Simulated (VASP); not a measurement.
# TaN (P6_3/mmc) in VASP: further runs

The runs below take TaN through single point, with r2SCAN+U.

Program: VASP 6.6.1. These are calculated values, not measurements. Logs are shortened: lines on timing, memory, paths and dates and some standing lists are left out, and cuts for length are marked.

## Step 1: The structure

Symmetry: P6_3/mmc, No. 194, hexagonal system. Conventional cell: a = 3.048 Å, b = 3.048 Å, c = 4.918 Å, α = 90.00°, β = 90.00°, γ = 120.00°. Around Ta (site symmetry -3m) lie 6 N at 2.15 Å and 2 Ta at 2.46 Å. N (site symmetry -6m2) is surrounded by 6 Ta at 2.15 Å.

## Step 2: Single point, r2SCAN+U, collinear spin, ferromagnetic start

Input file INCAR:

```
SYSTEM = TaN
PREC = Accurate
ENCUT = 520
EDIFF = 1E-7
ISMEAR = 0
SIGMA = 0.05
LREAL = .False.
LASPH = .True.
NELM = 60
ALGO = Normal
ISIF = 2
LWAVE = .False.
LCHARG = .False.
ISPIN = 2
MAGMOM = 0.5 0.5 0 0
LORBIT = 11
NUPDOWN = 0
LMAXMIX = 4
LDAU = .True.
LDAUTYPE = 2
LDAUL = 2 -1
LDAUU = 6 0
LDAUJ = 0 0
LDAUPRINT = 1
METAGGA = R2SCAN
LMIXTAU = .True.
```

Input file KPOINTS:

```
Automatic mesh
0
Gamma
  7 7 4
  0 0 0
```

Input file POSCAR:

```
TaN
1.0
    3.0480018400      0.0000000000      0.0000000000
   -1.5240009200      2.6396470300      0.0000000000
    0.0000000000      0.0000000000      4.9179997800
Ta N
2 2
Direct
    0.0000000000      0.0000000000      0.0000000000
    0.0000000000      0.0000000000      0.5000000000
    0.3333333333      0.6666666667      0.2500000000
    0.6666666667      0.3333333333      0.7500000000
```

Potentials or basis: VASP PAW PBE potentials, release 64 (Ta_pv, N).

Launch:

```console
> cat potpaw_PBE.64/Ta_pv/POTCAR potpaw_PBE.64/N/POTCAR > POTCAR
> mpirun -np 1 vasp_std > vasp.out
```

OUTCAR:

```text
SYSTEM = TaN
   PREC = Accurate
   ENCUT = 520
   EDIFF = 1E-7
   ISMEAR = 0
   LREAL = .False.
   LASPH = .True.
   NELM = 60
   ISIF = 2
   ISPIN = 2
   LORBIT = 11
   NUPDOWN = 0
   METAGGA = R2SCAN

 ion  position               nearest neighbor table
   1  0.000  0.000  0.000-   3 2.15   4 2.15   4 2.15   3 2.15   4 2.15   3 2.15   2 2.46   2 2.46

   2  0.000  0.000  0.500-   3 2.15   4 2.15   4 2.15   3 2.15   4 2.15   3 2.15   1 2.46   1 2.46

   3  0.333  0.667  0.250-   1 2.15   2 2.15   1 2.15   2 2.15   1 2.15   2 2.15
   4  0.667  0.333  0.750-   1 2.15   2 2.15   1 2.15   2 2.15   1 2.15   2 2.15

  LATTYP: Found a hexagonal cell.
 ALAT       =     3.0480018400
 C/A-ratio  =     1.6135160142

  Lattice vectors:

 A1 = (   3.0480018400,   0.0000000000,   0.0000000000)
 A2 = (  -1.5240009200,   2.6396470300,   0.0000000000)
 A3 = (   0.0000000000,   0.0000000000,   4.9179997800)

Analysis of symmetry for initial positions (statically):
=====================================================================
 Subroutine PRICEL returns:
 Original cell was already a primitive cell.

 Routine SETGRP: Setting up the symmetry group for a
 hexagonal supercell.

 Subroutine GETGRP returns: Found 24 space group operations
 (whereof 12 operations were pure point group operations)
 out of a pool of 24 trial point group operations.

The static configuration has the point symmetry D_3d.
 The point group associated with its full space group is D_6h.

Analysis of symmetry for dynamics (positions and initial velocities):
=====================================================================
 Subroutine PRICEL returns:
 Original cell was already a primitive cell.

 Routine SETGRP: Setting up the symmetry group for a
 hexagonal supercell.

 Subroutine GETGRP returns: Found 24 space group operations
 (whereof 12 operations were pure point group operations)
 out of a pool of 24 trial point group operations.

The dynamic configuration has the point symmetry D_3d.
 The point group associated with its full space group is D_6h.

Analysis of structural, dynamic, and magnetic symmetry:
=====================================================================
 Subroutine PRICEL returns:
 Original cell was already a primitive cell.

 Routine SETGRP: Setting up the symmetry group for a
 hexagonal supercell.

 Subroutine GETGRP returns: Found 24 space group operations
 (whereof 12 operations were pure point group operations)
 out of a pool of 24 trial point group operations.

The overall configuration has the point symmetry D_3d.
 The point group associated with its full space group is D_6h.

 Subroutine INISYM returns: Found 24 space group operations
 (whereof 12 operations are pure point group operations),
 and found     1 'primitive' translations

----------------------------------------------------------------------------------------

                                     Primitive cell

  volume of cell :      39.5685

  direct lattice vectors                    reciprocal lattice vectors
     3.048001840  0.000000000  0.000000000     0.328083791  0.189419265  0.000000000
    -1.524000920  2.639647030  0.000000000     0.000000000  0.378838530  0.000000000
     0.000000000  0.000000000  4.917999780     0.000000000  0.000000000  0.203334698

  length of vectors
     3.048001840  3.048001845  4.917999780     0.378838530  0.378838530  0.203334698

  position of ions in fractional coordinates (direct lattice)
     0.000000000  0.000000000  0.000000000
     0.000000000  0.000000000  0.500000000
     0.333333333  0.666666667  0.250000000
     0.666666667  0.333333333  0.750000000

  ion indices of the primitive-cell ions
   primitive index   ion index
                 1           1
                 2           2
                 3           3
                 4           4

----------------------------------------------------------------------------------------

 KPOINTS: Automatic mesh

Automatic generation of k-mesh.
 Grid dimensions read from file:
 generate k-points for:    7    7    4

 Generating k-lattice:

  Cartesian coordinates                     Fractional coordinates (reciprocal lattice)
     0.046869113  0.027059895  0.000000000     0.142857143  0.000000000  0.000000000
[... 95 lines left out ...]
  energy-cutoff  :      520.00
  volume of cell :       39.57
 maximum number of plane-waves:      1087
 NGX is ok and might be reduce to    24
   NGX = 11   NGY = 11   NGZ = 19

 number of electron      32.0000002 magnetization       0.0000137

atom =   1  type =  1  l = 2

 onsite density matrix

spin component  1

  0.2041 -0.0000  0.0000  0.0098 -0.0000
 -0.0000  0.2416  0.0000 -0.0000  0.0098
  0.0000  0.0000  0.4125  0.0000  0.0000
  0.0098 -0.0000  0.0000  0.2416 -0.0000
 -0.0000  0.0098  0.0000 -0.0000  0.2041

spin component  2

  0.2041 -0.0000  0.0000  0.0098 -0.0000
 -0.0000  0.2416  0.0000 -0.0000  0.0098
  0.0000  0.0000  0.4125  0.0000  0.0000
  0.0098 -0.0000  0.0000  0.2416 -0.0000
 -0.0000  0.0098  0.0000 -0.0000  0.2041

 occupancies and eigenvectors

  o =  0.2017  v =  0.0000  0.0000  0.0000  0.0000  0.0000  0.9709 -0.0000 -0.0000 -0.2395  0.0000      0.0000  0.0000  0.0000  0.0000  0.0000  0.0000  0.0000  0.0000  0.0000  0.0000
  o =  0.2017  v =  0.0000  0.0000  0.0000  0.0000  0.0000  0.0000  0.2395  0.0000 -0.0000 -0.9709      0.0000  0.0000  0.0000  0.0000  0.0000  0.0000  0.0000  0.0000  0.0000  0.0000
  o =  0.2017  v =  0.9709 -0.0000 -0.0000 -0.2395  0.0000  0.0000  0.0000  0.0000  0.0000  0.0000      0.0000  0.0000  0.0000  0.0000  0.0000  0.0000  0.0000  0.0000  0.0000  0.0000
  o =  0.2017  v =  0.0000  0.2395  0.0000 -0.0000 -0.9709  0.0000  0.0000  0.0000  0.0000  0.0000      0.0000  0.0000  0.0000  0.0000  0.0000  0.0000  0.0000  0.0000  0.0000  0.0000
  o =  0.2441  v =  0.0000  0.0000  0.0000  0.0000  0.0000  0.2395  0.0000 -0.0000  0.9709  0.0000      0.0000  0.0000  0.0000  0.0000  0.0000  0.0000  0.0000  0.0000  0.0000  0.0000
  o =  0.2441  v =  0.0000  0.0000  0.0000  0.0000  0.0000  0.0000 -0.9709  0.0000  0.0000 -0.2395      0.0000  0.0000  0.0000  0.0000  0.0000  0.0000  0.0000  0.0000  0.0000  0.0000
  o =  0.2441  v =  0.2395  0.0000 -0.0000  0.9709  0.0000  0.0000  0.0000  0.0000  0.0000  0.0000      0.0000  0.0000  0.0000  0.0000  0.0000  0.0000  0.0000  0.0000  0.0000  0.0000
  o =  0.2441  v =  0.0000 -0.9709  0.0000  0.0000 -0.2395  0.0000  0.0000  0.0000  0.0000  0.0000      0.0000  0.0000  0.0000  0.0000  0.0000  0.0000  0.0000  0.0000  0.0000  0.0000
  o =  0.4125  v =  0.0000  0.0000  0.0000  0.0000  0.0000  0.0000  0.0000  1.0000  0.0000  0.0000      0.0000  0.0000  0.0000  0.0000  0.0000  0.0000  0.0000  0.0000  0.0000  0.0000
  o =  0.4125  v =  0.0000  0.0000  1.0000  0.0000  0.0000  0.0000  0.0000  0.0000  0.0000  0.0000      0.0000  0.0000  0.0000  0.0000  0.0000  0.0000  0.0000  0.0000  0.0000  0.0000

atom =   2  type =  1  l = 2

 onsite density matrix

spin component  1

  0.2041  0.0000  0.0000 -0.0098 -0.0000
  0.0000  0.2416 -0.0000 -0.0000 -0.0098
  0.0000 -0.0000  0.4125 -0.0000  0.0000
 -0.0098 -0.0000 -0.0000  0.2416  0.0000
 -0.0000 -0.0098  0.0000  0.0000  0.2041

spin component  2

  0.2041  0.0000  0.0000 -0.0098 -0.0000
  0.0000  0.2416 -0.0000 -0.0000 -0.0098
  0.0000 -0.0000  0.4125 -0.0000  0.0000
 -0.0098 -0.0000 -0.0000  0.2416  0.0000
 -0.0000 -0.0098  0.0000  0.0000  0.2041

 occupancies and eigenvectors

  o =  0.2017  v =  0.0000  0.0000  0.0000  0.0000  0.0000  0.9709  0.0000 -0.0000  0.2395  0.0000      0.0000  0.0000  0.0000  0.0000  0.0000  0.0000  0.0000  0.0000  0.0000  0.0000
  o =  0.2017  v =  0.0000  0.0000  0.0000  0.0000  0.0000  0.0000 -0.2395  0.0000  0.0000 -0.9709      0.0000  0.0000  0.0000  0.0000  0.0000  0.0000  0.0000  0.0000  0.0000  0.0000
  o =  0.2017  v =  0.9709  0.0000 -0.0000  0.2395  0.0000  0.0000  0.0000  0.0000  0.0000  0.0000      0.0000  0.0000  0.0000  0.0000  0.0000  0.0000  0.0000  0.0000  0.0000  0.0000
  o =  0.2017  v =  0.0000 -0.2395  0.0000  0.0000 -0.9709  0.0000  0.0000  0.0000  0.0000  0.0000      0.0000  0.0000  0.0000  0.0000  0.0000  0.0000  0.0000  0.0000  0.0000  0.0000
  o =  0.2441  v =  0.0000  0.0000  0.0000  0.0000  0.0000 -0.2395 -0.0000  0.0000  0.9709  0.0000      0.0000  0.0000  0.0000  0.0000  0.0000  0.0000  0.0000  0.0000  0.0000  0.0000
  o =  0.2441  v =  0.0000  0.0000  0.0000  0.0000  0.0000 -0.0000  0.9709  0.0000  0.0000 -0.2395      0.0000  0.0000  0.0000  0.0000  0.0000  0.0000  0.0000  0.0000  0.0000  0.0000
  o =  0.2441  v = -0.2395  0.0000  0.0000  0.9709 -0.0000  0.0000  0.0000  0.0000  0.0000  0.0000      0.0000  0.0000  0.0000  0.0000  0.0000  0.0000  0.0000  0.0000  0.0000  0.0000
  o =  0.2441  v = -0.0000 -0.9709 -0.0000  0.0000  0.2395  0.0000  0.0000  0.0000  0.0000  0.0000      0.0000  0.0000  0.0000  0.0000  0.0000  0.0000  0.0000  0.0000  0.0000  0.0000
  o =  0.4125  v =  0.0000  0.0000  0.0000  0.0000  0.0000 -0.0000  0.0000 -1.0000  0.0000 -0.0000      0.0000  0.0000  0.0000  0.0000  0.0000  0.0000  0.0000  0.0000  0.0000  0.0000
  o =  0.4125  v =  0.0000 -0.0000  1.0000 -0.0000  0.0000  0.0000  0.0000  0.0000  0.0000  0.0000      0.0000  0.0000  0.0000  0.0000  0.0000  0.0000  0.0000  0.0000  0.0000  0.0000

 number of electron      32.0000002 magnetization      -0.0000010

 Free energy of the ion-electron system (eV)
  ---------------------------------------------------
  ext. energy  EPLUGINS =         0.00000000
  ---------------------------------------------------
  free energy    TOTEN  =      -105.53061321 eV

  energy without entropy =     -105.52892359  energy(sigma->0) =     -105.52976840

 E-fermi :  10.8731     XC(G=0): -14.7950

 val. band max:       10.8656338901   @ k =   0.4286   0.1429   0.2500
 cond. band min:      11.0200212441   @ k =   0.1429   0.0000   0.5000
 fundamental gap:      0.1543873541
 Fermi energy:        10.8730721739

 spin component 1

 k-point     1 :       0.0000    0.0000    0.0000
  band No.  band energies     occupation
      1     -28.9314      1.00000
      2     -27.1395      1.00000
      3     -27.1395      1.00000
      4     -26.7650      1.00000
      5     -26.7650      1.00000
      6     -25.8217      1.00000
[... 565 lines left out ...]
     20      13.7646      0.00000
     21      16.3517      0.00000
 Fermi energy:        10.8730611211

 spin component 2

 k-point     1 :       0.0000    0.0000    0.0000
  band No.  band energies     occupation
      1     -28.9314      1.00000
      2     -27.1395      1.00000
      3     -27.1395      1.00000
      4     -26.7650      1.00000
      5     -26.7650      1.00000
      6     -25.8217      1.00000
[... 565 lines left out ...]
     20      13.7646      0.00000
     21      16.3517      0.00000

------------------------ aborting loop because EDIFF is reached ----------------------------------------

  FORCE on cell =-STRESS in cart. coord.  units (eV):
  Direction    XX          YY          ZZ          XY          YZ          ZX
  --------------------------------------------------------------------------------------
  -------------------------------------------------------------------------------------
  Total       12.5737990     12.5737991     34.5045227      0.0000000     -0.0000000      0.0000000
  in kB      509.1286190    509.1286212   1397.1306462      0.0000000     -0.0000000      0.0000000
  external PRESSURE =     805.1292955 kB  Pullay stress =       0.0000000 kB

 VOLUME and BASIS-vectors are now :
 -----------------------------------------------------------------------------
  energy-cutoff  :      520.00
  volume of cell :       39.57
      direct lattice vectors                 reciprocal lattice vectors
     3.048001840  0.000000000  0.000000000     0.328083791  0.189419265  0.000000000
    -1.524000920  2.639647030  0.000000000     0.000000000  0.378838530  0.000000000
     0.000000000  0.000000000  4.917999780     0.000000000  0.000000000  0.203334698

 POSITION                                       TOTAL-FORCE (eV/Angst)
 -----------------------------------------------------------------------------------
      0.00000      0.00000      0.00000         0.000000      0.000000      0.000000
      0.00000      0.00000      2.45900         0.000000      0.000000      0.000000
     -0.00000      1.75976      1.22950        -0.000000      0.000000      0.000000
      1.52400      0.87988      3.68850         0.000000      0.000000      0.000000
 -----------------------------------------------------------------------------------
    total drift:                               -0.000000      0.000000      0.000000

  FREE ENERGIE OF THE ION-ELECTRON SYSTEM (eV)
  ---------------------------------------------------
  free  energy   TOTEN  =      -105.5306132125 eV

  energy  without entropy=     -105.5289235947  energy(sigma->0) =     -105.52976840

 total charge

# of ion       s       p       d       tot
------------------------------------------
    1        0.350   6.317   2.552   9.219
    2        0.350   6.317   2.552   9.219
    3        1.252   2.653   0.000   3.904
    4        1.252   2.653   0.000   3.904
--------------------------------------------------
tot          3.203  17.939   5.105  26.247

 magnetization (x)

# of ion       s       p       d       tot
------------------------------------------
    1       -0.000  -0.000   0.000   0.000
    2       -0.000  -0.000   0.000   0.000
    3       -0.000  -0.000   0.000  -0.000
    4       -0.000  -0.000   0.000  -0.000
--------------------------------------------------
tot         -0.000  -0.000   0.000   0.000
```

Wall time 7.3 min (1 thread of AMD EPYC 7R43 (Zen 3), shared host); peak memory 0.16 GiB.

What came out:

```
Free energy                                           : -105.5306 eV
Pressure                                              : 80.5 GPa
Net moment                                            : 0.00 μB per cell
Valence electrons inside the program's atomic spheres : Ta 9.22; N 3.90
```

Stress tensor (GPa, compression positive):
```
 50.91   0.00   0.00
  0.00  50.91   0.00
  0.00   0.00 139.71
```

Eigenvalues of the final occupation matrices:
```csv
site,spin,trace,eigenvalues
site 1 d,1,1.30,0.20 0.20 0.24 0.24 0.41
site 1 d,2,1.30,0.20 0.20 0.24 0.24 0.41
site 2 d,1,1.30,0.20 0.20 0.24 0.24 0.41
site 2 d,2,1.30,0.20 0.20 0.24 0.24 0.41
```

Caveat: the pressure on the cell as given is tens of GPa; the PAW data sets were made with another functional, which shifts forces and pressure a little; the total moment is fixed, so each spin has its own Fermi level. Spin-orbit coupling is left out, which matters for the levels of Ta.

## Step 3: Single point, r2SCAN+U, collinear spin, ferromagnetic start

Changes to INCAR since step 2:

```diff
@@ -12,3 +12,3 @@
 LWAVE = .False.
-LCHARG = .False.
+LCHARG = .True.
 ISPIN = 2
@@ -16,3 +16,2 @@
 LORBIT = 11
-NUPDOWN = 0
 LMAXMIX = 4
@@ -21,3 +20,3 @@
 LDAUL = 2 -1
-LDAUU = 6 0
+LDAUU = 8 0
 LDAUJ = 0 0
@@ -26 +25,3 @@
 LMIXTAU = .True.
+LELF = .True.
+LVHAR = .True.
```

Input file KPOINTS:

```
regular mesh
0
Gamma
  7 7 4
  0 0 0
```

POSCAR is that of step 2.

Potentials or basis: VASP PAW PBE potentials, release 64 (Ta_pv, N).

Launch:

```console
> cat potpaw_PBE.64/Ta_pv/POTCAR potpaw_PBE.64/N/POTCAR > POTCAR
> mpirun -np 1 vasp_std > vasp.out
```

Run time: 7 min. Hardware: 1 thread of AMD EPYC 7R43 (Zen 3), shared host; peak memory 0.17 GiB.

It converged, with:

```yaml
Free_energy: -101.8469 eV
Pressure: 89.3 GPa
Band_gap_on_the_k_mesh: none (metal or under the smearing width)
Net_moment: 0.06 μB per cell
Site_moments: Ta +0.02; N -0.00 μB
Valence_electrons_inside_the_program's_atomic_spheres: Ta 9.17; N 3.92
```

Stress tensor (GPa, compression positive):
```
 60.31   0.00   0.00
  0.00  60.31   0.00
  0.00   0.00 147.25
```

Levels at points of the mesh, in eV from the Fermi level:
Spin up:
```
           k point  band 12  band 13  band 14  band 15  band 16  band 17  band 18  band 19  band 20  band 21
(0.00, 0.00, 0.00)    -6.54    -4.74    -4.74    -4.73    -1.57    -1.57    -0.17    -0.17     2.13     3.62
(0.00, 0.00, 0.50)    -7.05    -7.05    -7.05    -1.07    -1.07     0.29     0.29     0.29     0.29     4.81
```
Spin down:
```csv
k point,band 13,band 14,band 15,band 16,band 17,band 18,band 19,band 20
"(0.00, 0.00, 0.00)",-4.75,-4.75,-4.73,-1.44,-1.44,-0.10,-0.10,2.17
"(0.00, 0.00, 0.50)",-7.05,-7.05,-1.09,-1.09,0.42,0.42,0.42,0.42
```

Eigenvalues of the final occupation matrices:
| site | spin | trace | eigenvalues |
| --- | --- | --- | --- |
| site 1 d | 1 | 1.29 | 0.19 0.19 0.24 0.24 0.43 |
| site 1 d | 2 | 1.26 | 0.19 0.19 0.23 0.23 0.44 |
| site 2 d | 1 | 1.29 | 0.19 0.19 0.24 0.24 0.43 |
| site 2 d | 2 | 1.26 | 0.19 0.19 0.23 0.23 0.44 |

Caveat: the pressure on the cell as given is tens of GPa; the PAW data sets were made with another functional, which shifts forces and pressure a little.

[end of part 1 of 2]
